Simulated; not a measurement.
## YRh₂, a database entry at a rescaled volume

```yaml
crystal:
  lattice:
    - [0.00000, 3.79061, 3.79061]
    - [3.79061, 0.00000, 3.79061]
    - [3.79061, 3.79061, 0.00000]
  atoms:
    - { symbol: Rh, position: [0.62500, 0.62500, 0.62500] }
    - { symbol: Rh, position: [0.12500, 0.62500, 0.62500] }
    - { symbol: Rh, position: [0.62500, 0.62500, 0.12500] }
    - { symbol: Rh, position: [0.62500, 0.12500, 0.62500] }
    - { symbol: Y, position: [0.00000, 0.00000, 0.00000] }
    - { symbol: Y, position: [0.25000, 0.25000, 0.25000] }
```

Level: PBE, non-collinear spin; 420 eV; 8×8×8 Γ-centred mesh; fermi-dirac occupations (width 0.1 eV); the program, fixed geometry.

The state carries no moments; the state need not be the lowest.

Task: What happens at the Fermi level?

Result: It is a metal, with about 3.9 states/eV a cell as the mean within 0.25 eV of the Fermi level, mostly Rh d (74 %) and Y d (19 %).

Task: Which element gives electrons and which takes them?

Result: Bader charges in e: Y +1.57, Rh -0.79. In the mean Y gives up most and Rh takes most.

Task: Are the atoms at rest?

Result: The forces vanish by the symmetry of the sites.

Task: Is the cell too large or too small?

Result: The pressure is -1.9 GPa (compression positive), so with the atoms held at these fractions the cell would first shrink.

Task: Is it stable against the elements?

Result: -0.73 eV an atom against the elements' usual phases (free molecules for gases, crystals otherwise, with no correction for O₂ or N₂), so it is bound against them; other compounds may still compete. Relaxing would lower it.

Origin: a database entry at a rescaled volume.

Cost: the run behind this (6 atoms in its input) needed 8.7 min of wall time on 2 threads (processor not recorded). The program was a development build.
